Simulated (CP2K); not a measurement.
The system is MnPt.

```
Pt Mn
1.0
     5.66000    0.00000    0.00000
     0.00000    2.83000    0.00000
     0.00000    0.00000    3.66000
Pt Mn
2 2
Direct
  0.25000 0.50000 0.50000
  0.75000 0.50000 0.50000
  0.00000 0.00000 0.00000
  0.50000 0.00000 0.00000
```

Base run:

```yaml
Program: CP2K 2026.2
Functional: PBE
Potentials_or_basis: GTH_POTENTIALS Pt GTH-PBE-q18, Mn GTH-PBE-q15; DZVP-MOLOPT-SR-GTH basis
Density_cutoff: 6803 eV
k_mesh: 4 × 7 × 6
Occupations: fermi-dirac, width 0.05 eV
Spin: collinear spin, zero start
Starting_moments: "[0.0, 0.0, 0.0, 0.0] μB"
```

Its results: band gap on the k mesh none (metal or under the smearing width); pressure -21.3 GPa; net moment 0.00 μB per cell.

**Question.** The run is repeated on the same cell with these changes: spin from collinear spin, zero start to collinear spin, antiferromagnetic start; moments at the start from [0.0, 0.0, 0.0, 0.0] to [0.0, 0.0, 4.0, -4.0]. What comes out?

**Answer.** Band gap on the k mesh none (metal or under the smearing width); pressure 2.4 GPa; net moment 0.00 μB per cell; site moments Pt -0.00, +0.00; Mn +4.10, -4.10 μB.

Caveats: the basis of atomic orbitals isn't converged, which shifts pressures, moduli and gaps.

Of two timed runs behind this (PBE single point; inputs of 4 atoms), the shorter took 2 min of wall time and the longer 2.1 min, on one thread of Arm Neoverse V1. Launch command: `OMP_NUM_THREADS=1 cp2k.psmp -i mnpt_scf.inp -o mnpt_scf.out`. The hosts were shared with other jobs.
